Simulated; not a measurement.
A crystal relaxed with r2SCAN in a PAW code has space group I4/mmm (No. 139) and a = 3.388 Å, c = 13.297 Å.

```
atom  site       x       y       z
  Xx    4e  0.0000  0.0000  0.3229
  Hg    2a  0.0000  0.0000  0.0000
   O    4e  0.0000  0.0000  0.1487
```

r2SCAN gives an indirect gap of 2.10 eV, from M to k = (0.200, -0.300, 0.300); the least direct gap is 2.19 eV at S. HSE06 gives an indirect gap of 2.96 eV, from M to k = (0.200, -0.300, 0.300); the least direct gap is 3.06 eV at k = (0.200, -0.300, 0.300). The PBE gap is indirect, 1.83 eV (M to k = (0.200, -0.300, 0.300)), below the direct gap of 1.90 eV at S. Meshes: r2SCAN 10×10×10, HSE06 6×6×6, PBE 10×10×10. r2SCAN's ε∞ is 3.2 along x and y, 3.9 along z.

**Question.** Which element is Xx?
A. Na
B. H
C. Rb
D. K

**Answer.** A. Xx is Na: a 5-atom cell of Na₂HgO₂ started from a crystallographic database. Na is surrounded by 5 O at 2.32–2.43 Å; Hg is surrounded by 2 O at 1.98 Å; O is surrounded by 1 Hg at 1.98 Å and 5 Na at 2.32–2.43 Å.

Calculated for a static, non-magnetic cell.

Spin-orbit coupling is left out; in compounds of Pb, Bi, Tl or Hg it can lower a gap by up to about 1 eV, split its edges or invert the bands.

Where an edge lies off the special points, it is a point of the mesh or the k point where a search put PBE's edge or least direct gap, reused for the other functionals, whose own edges may lie a little apart.

Coordinates of k points refer to the reciprocal vectors of the primitive cell of the runs.

For a response run the program warns that the ground state's bands aren't all converged, so ε∞ carries an extra error.
